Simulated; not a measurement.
Crystal: MnBr2.

```
Br Mn
1.0
     3.82000    0.00000    0.00000
    -1.91000    3.30822    0.00000
     0.00000    0.00000    6.19000
Br Mn
2 1
Direct
  0.66667 0.33333 0.75000
  0.33333 0.66667 0.25000
  0.00000 0.00000 0.00000
```

Alike in all runs: program unnamed; functional PBEsol; potentials or basis built-in PAW; cutoff 420 eV (not typed: the program's choice for these potentials); k mesh 8 × 8 × 5; occupations fermi-dirac, width 0.05 eV.

Starts and where they ended:

| start | free energy over the lowest (meV/atom) | net moment (μB) | site or absolute moments (μB) | gap |
| --- | --- | --- | --- | --- |
| no spin polarisation | 872.6 | - | - | none (metal or under the smearing width) |
| collinear spin, random start of up to 4.48 μB | 0.0 | 5.00 | Br +0.11; Mn +4.42 | 1.36 eV |
| collinear spin, ferromagnetic start of up to 4 μB | 0.0 | 5.00 | Br +0.11; Mn +4.42 | 1.36 eV |
| collinear spin, ferromagnetic start of up to 5.5 μB | 0.0 | 5.00 | Br +0.11; Mn +4.42 | 1.36 eV |

Allowing spin polarisation gains 873 meV/atom. A still lower state may exist.

Caveats: odd divisions of the mesh miss points on the zone boundary, where band edges often lie, so the gap on the mesh can be too wide (some runs); an odd number of electrons without spin polarisation forces a metal (some runs); a magnetic or distorted state may lie lower (some runs); semilocal functionals often make such compounds metallic where correlation or magnetic order opens a gap, which also shifts bond lengths (some runs).

Time and hardware: 4 timed runs behind this (PBEsol single point; inputs of 3 atoms) took 1.7 to 6.5 s of wall time each, on 2 threads of Arm Neoverse V2. Launch command: `dft run input.yaml --threads 2 --pin off --max-ram 5632MiB --backend cpu --events-out ev --progress --plain --runs-dir out`. The hosts were shared, and the program was a development build.
